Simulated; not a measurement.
Method: DFT PBE, scalar-relativistic, plane waves, PAW. Settings: cutoff 420 eV, Γ-centred meshes spaced at most about 0.3 Å⁻¹ (2π included), Gaussian smearing. No spin polarisation.

Each guess is relaxed in cell and atoms at zero pressure, on a coarse mesh first where it starts far from rest and then on a converged one. The steps can't lower the symmetry of the start, but it can rise. Energies are static (0 K, no zero-point motion).

Two unrelaxed guesses for Si₃N₄:

A.

```cif
data_structure
_symmetry_space_group_name_H-M 'P-3m1'
_symmetry_Int_Tables_number 164
_cell_length_a 2.8069
_cell_length_b 2.8069
_cell_length_c 11.0757
_cell_angle_alpha 90.000
_cell_angle_beta 90.000
_cell_angle_gamma 120.000
_cell_volume 75.57
loop_
_atom_site_label
_atom_site_type_symbol
_atom_site_symmetry_multiplicity
_atom_site_Wyckoff_symbol
_atom_site_fract_x
_atom_site_fract_y
_atom_site_fract_z
_atom_site_occupancy
Si1 Si 2 c 0.00000 0.00000 0.24493 1
Si2 Si 1 b 0.00000 0.00000 0.50000 1
N1 N 2 d 0.33333 0.66667 0.37138 1
N2 N 2 d 0.66667 0.33333 0.87527 1
```

B.

```cif
data_structure
_symmetry_space_group_name_H-M 'Cmmm'
_symmetry_Int_Tables_number 65
_cell_length_a 6.5085
_cell_length_b 8.9342
_cell_length_c 3.1181
_cell_angle_alpha 90.000
_cell_angle_beta 90.000
_cell_angle_gamma 90.000
_cell_volume 181.31
loop_
_atom_site_label
_atom_site_type_symbol
_atom_site_symmetry_multiplicity
_atom_site_Wyckoff_symbol
_atom_site_fract_x
_atom_site_fract_y
_atom_site_fract_z
_atom_site_occupancy
Si1 Si 4 f 0.25000 0.75000 0.50000 1
Si2 Si 2 a 0.00000 0.00000 0.00000 1
N1 N 4 h 0.79372 0.00000 0.50000 1
N2 N 4 i 0.50000 0.27228 0.00000 1
```

Question: Do they relax into the same structure? If not, which is lower?

Answer: No. B ends lower, by 0.32 eV/atom. A: P-3m1 at 10.8 Å³/atom → P-3m1 at 10.9 Å³/atom; B: Cmmm at 13.0 Å³/atom → Cmmm at 8.4 Å³/atom. Counting N atoms around Si (those within 1.25 times the shortest such distance or 1.15 times the sum of covalent radii, 1.27 where that leaves under three; a slash parts the counts of unlike sites), the end of A has Si 3/6 and the end of B has Si 6. End of A. Conventional cell: a = 2.806 Å, c = 11.158 Å. Si on a site of symmetry 3m is surrounded by 3 N at 1.75 Å; Si on a site of symmetry -3m is surrounded by 6 N at 1.90 Å; N on its first site has 3 Si at 1.90 Å; 1 more site not described. End of B. Conventional cell: a = 5.715 Å, b = 7.359 Å, c = 2.793 Å. Around Si on a site of symmetry 2/m lie 2 N at 1.85 Å and 4 N at 2.00 Å; Si on a site of symmetry mmm is surrounded by 6 N at 1.80–1.88 Å; around N on a site of symmetry 2mm lie 4 Si at 1.85–1.88 Å; 1 more site not described.

Ends held by symmetry can be saddle points. Neither end is the lowest form computed: that has space group P6_3/m (No. 176), is reached from a measured cell (COD) and lies 0.62 eV/atom below the better end. No dispersion correction is applied, so the spacing and binding between layers, chains or molecules are poorly described (P-3m1), and this can change margins and order among such cells. Some structure types and database cells were kept out of the candidates from the start, so a known form may be missing.
